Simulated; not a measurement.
# CsH (Fm-3m): reference runs

How does CsH come out in PBE? The cell is run as given and disturbed.

Program: an electronic-structure code. These are calculated values, not measurements. Logs are shortened: lines on timing, memory, paths and dates and some standing lists are left out, and cuts for length are marked.

### Step 1. The crystal as given

Symmetry: Fm-3m, No. 225, cubic system. Conventional cell: a = 6.376 Å, b = 6.376 Å, c = 6.376 Å, α = 90.00°, β = 90.00°, γ = 90.00°. Around Cs (site symmetry m-3m) lie 6 H at 3.19 Å. H (site symmetry m-3m) has 6 Cs at 3.19 Å as nearest neighbours.

### Step 2. Single point, PBE

input.yaml reads:

```yaml
crystal:
  lattice:
    - [0.0, 3.188, 3.188]
    - [3.188, 0.0, 3.188]
    - [3.188, 3.188, 0.0]
  atoms:
    - { symbol: Cs, position: [0.0, 0.0, 0.0] }
    - { symbol: H, position: [0.5, 0.5, 0.5] }
kpoints:
  mp_grid: { grid: [7, 7, 7] }
scf:
  occupations: { method: fermi_dirac, width: 0.05 }
hamiltonian:
  xc: pbe
  pseudopotentials: { kind: all_electron, lapw: { basis_error: 0.001 } }
output:
  forces: true
  stress: true
  eigenvalues: true
  populations: true
```

Potentials or basis: all-electron LAPW, scalar-relativistic.

On the command line:

```
dft run input.yaml --threads 1 --pin off --max-ram 3072MiB --backend cpu --events-out ev --progress --plain --runs-dir out
```

The program printed:

```text
Warning: RAYON_NUM_THREADS=1 ignored (pool sized by the plan → 1); use --threads N
Cs: projections on atomic orbitals take those of the free atom 1s2 2s2 2p6 3s2 3p6 3d10 4s2 4p6 4d10 5s2 5p6 6s1, of charge +0.00 (hamiltonian.pseudopotentials.projection_atoms)
H: projections on atomic orbitals take those of the free atom 1s1, of charge +0.00 (hamiltonian.pseudopotentials.projection_atoms)
LAPW: plane waves up to 5.113 Å⁻¹, error target 1.0e-3 eV per atom; small_component_spin mean_spin; H in spheres of 1.283 Å, 1 of its electrons in bands, Dirac shells []; Cs in spheres of 1.905 Å, 25 of its electrons in bands, Dirac shells [] (how accurate: hamiltonian.pseudopotentials.lapw.basis_error, Limitations)
Engine: dft, x86_64-unknown-linux-gnu
Pseudopotentials: kind: all_electron
Pseudopotential: Cs, LAPW, valence charge 25, lapw/all_electron/scalar/gaussian/Cs, Koelling and Harmon's equation, gaussian nucleus
Pseudopotential: H, LAPW, valence charge 1, lapw/all_electron/scalar/gaussian/H, Koelling and Harmon's equation, gaussian nucleus
Functional definition: PBE
  parameter kappa = 0.804
  parameter beta = 0.06672455060314922
  exchange = pbe_x(kappa = kappa, mu = beta*pi^2/3)
  correlation = pbe_c(beta = beta)
Crystal: 2 atoms, lattice volume = 64.801 Å³
Basis set: ecut = 99.62032449610287 eV, 137 PW (Γ), exchange–correlation at level 2
Bands: 17, of which v1, the nominal top of the filled ones, is band 13 counted from 1 (12 counted from 0)
Symmetry: 48 space group operations
Space group: Fm-3m (ITA 225), of the structure as read, at distance tolerance 4.0e-5 Å
k-points: 20 of 343
Non-local potential: Cs, projectors of the file, none
Non-local potential: H, projectors of the file, none
Initial density: superposition of atomic densities (chi_scale 0.1, normalization cell, long waves kept (reshape's long-wave potential 0.00 eV rms))
Initial wavefunctions: plane waves of lowest kinetic energy (no species holds an atomic orbital)
Functional: x = pbe(κ = 0.804, μ = 0.2195149727645171), c = pbe(β = 0.06672455060314922)
iter 1 solved again at ethr=4.17e-3 eV; its pass at ethr=1.00e-1 eV (dr2=1.08e0 eV) is discarded
SCF iter   1: F=—  HF=-211902.582705 eV  |F-HF|=—  |Δ(HF+E_count)|=         —  Δρ=2.63e-2  dr2=1.08e0  ethr=4.17e-3  ⟨swp⟩=2.0  Hψ=2144  notcnv=0
preconditioner: auto → none  [insulator: Δε(μ)=4.224 eV  Ē_g=11.327 eV  σ=0.050 eV  W_gap=1.00  n_scr=14 (ndim 8)  ℏωp=13.0 eV  f_vac=0.000  D(μ)=0.00/eV (n_scr^D=0)  ε∞_Penn≈2.3]
iter 2 solved again at ethr=2.16e-4 eV; its pass at ethr=4.16e-3 eV (dr2=5.62e-2 eV) is discarded
SCF iter   2: F=—  HF=-211901.728232 eV  |F-HF|=—  |Δ(HF+E_count)|=   8.54e-1  Δρ=5.86e-3  dr2=5.62e-2  ethr=2.16e-4  ⟨swp⟩=2.0  Hψ=1804  notcnv=0
SCF iter   3: F=—  HF=-211901.736725 eV  |F-HF|=—  |Δ(HF+E_count)|=         —  Δρ=1.73e-3  dr2=4.53e-3  ethr=2.16e-4  ⟨swp⟩=2.2  Hψ=1182  notcnv=0
the basis was enlarged: its passes take 884.9 KiB over the memory plan, 1 of 1 planned eigensolver slots
SCF iter   4: F=—  HF=-211901.743592 eV  |F-HF|=—  |Δ(HF+E_count)|=   6.87e-3  Δρ=3.78e-4  dr2=2.11e-4  ethr=1.74e-5  ⟨swp⟩=3.0  Hψ=1223  notcnv=0
SCF iter   5: F=—  HF=-211901.743895 eV  |F-HF|=—  |Δ(HF+E_count)|=   3.03e-4  Δρ=5.31e-5  dr2=3.87e-6  ethr=8.13e-7  ⟨swp⟩=3.0  Hψ=1164  notcnv=0
SCF iter   6: F=-211901.743906 eV  HF=-211901.743906 eV  |F-HF|=3.28e-7  |Δ(HF+E_count)|=   1.15e-5  Δρ=7.86e-6  dr2=7.06e-8  ethr=1.49e-8  ⟨swp⟩=3.0  Hψ=1157  notcnv=0
SCF 1 converged in 6 iterations: F = -211901.743906 eV  dr2 = 7.06e-8
SCF converged after 6 iterations
Free energy (F): -211901.743906 eV
Harris-Foulkes:  -211901.743906 eV  (|F-HF|=3.28e-7)
Internal energy: -211901.743906 eV  (E = F + TS)
E sigma→0 (E₀):  -211901.743906 eV
Fermi energy:    6.402190 eV
--- Per-component energies (eV) ---
  E_band       = -1577.109147
  E_kinetic    = 225266.602555
  E_xc         = -5250.812234
  E_electrostatic = -431917.534227  (all electrons and nuclei)
  E_smearing   = -0.000000  (= −TS)
  E_closure    = 0.000000  (closes the sum)
  E_atoms      = -211897.201412  (free atoms, spherical and without spin; not in F)
  Σ components = -211901.743906   (vs F -211901.743906, Δ=0.00e0)
  Basis errors (estimates in eV, not in F): energy 3.3e-4 per atom: plane waves 2.9e-4 (1.5e-4 summed), levels above the bands 7.5e-48, relativity 8.5e-9, radial functions 3.7e-5, core shells 5.5e-7; eigenvalues (radial functions only) 8.0e-5; not estimated: angular momenta, meshes, grids; target (lapw.basis_error) 1.0e-3; muffin-tin radii H 1.283 Å, Cs 1.905 Å
--- Forces (eV/Å), atoms counted from 1 ---
  atom   1  Cs     0.00000000     0.00000000    -0.00000000
  atom   2  H     -0.00000000     0.00000000    -0.00000000
  max |Σ_I F_I| component: 6.86e-31 eV/Å
--- Stress (GPa, compression-positive) ---
        0.263455      -0.000000       0.000000
       -0.000000       0.263455       0.000000
        0.000000       0.000000       0.263455
  P = ⅓ Tr σ = 0.2635 GPa (2.635 kbar)
--- Band table (eV; the first three rows and the last of 20) ---
  k-point 0: bands = ["-150.0447", "-150.0447", "-150.0447", "-63.5712", "-63.5712", "-63.5712", "-63.5671", "-63.5671", "-16.2023", "-2.6680", "-2.6680", "-2.6680", "3.5215", "10.4509", "10.4509", "10.4509", "11.1033"]
  k-point 1: bands = ["-150.0447", "-150.0447", "-150.0447", "-63.5712", "-63.5712", "-63.5712", "-63.5671", "-63.5671", "-16.1880", "-2.8448", "-2.6858", "-2.6858", "3.8218", "9.7990", "10.5771", "10.5771", "10.9212"]
  k-point 2: bands = ["-150.0447", "-150.0447", "-150.0447", "-63.5712", "-63.5712", "-63.5712", "-63.5671", "-63.5671", "-16.1555", "-3.2025", "-2.7249", "-2.7249", "4.4979", "8.5662", "10.3811", "10.3811", "11.2683"]
  k-point 19: bands = ["-150.0447", "-150.0447", "-150.0447", "-63.5712", "-63.5712", "-63.5712", "-63.5671", "-63.5671", "-16.1023", "-3.1937", "-3.1691", "-2.9215", "4.5346", "9.0195", "9.7056", "10.7285", "12.8969"]
--- Löwdin populations: 2 sites ---
  site symbol       q [e]
     0     Cs     54.2900
     1      H      1.6376
  spilling = 0.001294 (of n_electrons = 56.000000)
```

Run time: 2.8 s. Hardware: 1 thread of Intel Xeon Platinum 8488C (Sapphire Rapids), shared host; peak memory 0.26 GiB.

What came out:

```
Free energy            : -211901.7439 eV
Pressure               : 0.3 GPa
Band gap on the k mesh : 2.57 eV, direct
Loewdin charges        : Cs +0.71; H -0.64 e
```

Caveat: spin-orbit coupling is left out, which moves the levels of the heavy elements; an odd mesh through Γ misses points on the zone boundary, where band edges often lie.

### Step 3. Single point, PBE (atoms moved at random, drawn with an rms of 0.05 Å)

Edit input.yaml of step 2 so:

```diff
@@ -6,4 +6,4 @@
   atoms:
-    - { symbol: Cs, position: [0.0, 0.0, 0.0] }
-    - { symbol: H, position: [0.5, 0.5, 0.5] }
+    - { symbol: Cs, position: [0.002085, 0.009625, 0.002207] }
+    - { symbol: H, position: [0.502404, 0.492443, 0.50701] }
 kpoints:
```

Potentials or basis: all-electron LAPW, scalar-relativistic.

On the command line:

```
dft run input.yaml --threads 1 --pin off --max-ram 3072MiB --backend cpu --events-out ev --progress --plain --runs-dir out
```

It took 16 s on 1 thread of Intel Xeon Platinum 8488C (Sapphire Rapids), shared host; peak memory 0.34 GiB.

The run converged. Its results:

- Free energy: -211901.7426 eV
- Pressure: 0.3 GPa
- Largest force: 0.035 eV/Å
- Band gap on the k mesh: 2.57 eV, direct
- Loewdin charges: Cs +0.71; H -0.64 e

Forces on the atoms (eV/Å):
```
Cs  -0.020  0.008 -0.027
H    0.020 -0.008  0.027
```

Levels at points of the mesh, in eV from the valence-band top:
```csv
k point,band 10,band 11,band 12,band 13,band 14,band 15,band 16,band 17
"(0.00, 0.00, 0.00)",-7.77,-7.77,-7.77,-1.58,5.34,5.34,5.34,5.99
```

Caveat: spin-orbit coupling is left out, which moves the levels of the heavy elements; an odd mesh through Γ misses points on the zone boundary, where band edges often lie.
